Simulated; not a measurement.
The system is NbC (Niobocarbide).

```
Nb C
1.0
     0.00000    2.23455    2.23455
     2.23455    0.00000    2.23455
     2.23455    2.23455    0.00000
Nb C
1 1
Direct
  0.00000 0.00000 0.00000
  0.50000 0.50000 0.50000
```

```yaml
Program: an electronic-structure code
Task: relaxation of cell and atoms
Functional: revPBE
Dispersion: D3(BJ)
Potentials_or_basis: all-electron LAPW, scalar-relativistic
Basis_error_allowed: 0.001 eV/atom
k_mesh: 10 × 10 × 10
Occupations: fermi-dirac, width 0.05 eV
Spin: no spin polarisation
```

At the start: volume 11.16 Å³/atom.

Q: Where does the relaxation end?

A: Over 5 steps the energy falls by 7.6 meV/atom and the volume is 10.86 Å³/atom (-2.6 %); space group Fm-3m (No. 225, to 0.05 Å).

Step by step:
```
step  energy change (eV)  largest force (eV/Å)  volume (Å³)
   1              0.0000                0.0000        22.32
   2             -0.0114                0.0000        21.45
   3             -0.0152                0.0000        21.74
   4             -0.0152                0.0000        21.73
   5             -0.0152                0.0000        21.73
```

Final structure:
```
Nb C
1.0
     0.00000    2.21481    2.21481
     2.21481    0.00000    2.21481
     2.21481    2.21481    0.00000
Nb C
1 1
Direct
  0.00000 0.00000 0.00000
  0.50000 0.50000 0.50000
```

Time and hardware: the revPBE+D3(BJ) cell relaxation behind this (2 atoms in its input) needed 23 s on one thread of Arm Neoverse V1, with a peak memory of 0.3 GiB. Command: `dft run input.yaml --threads 1 --pin off --max-ram 3072MiB --backend cpu --events-out ev --progress --plain --runs-dir out`. The host was shared, so the time is rough. The program was a development build.
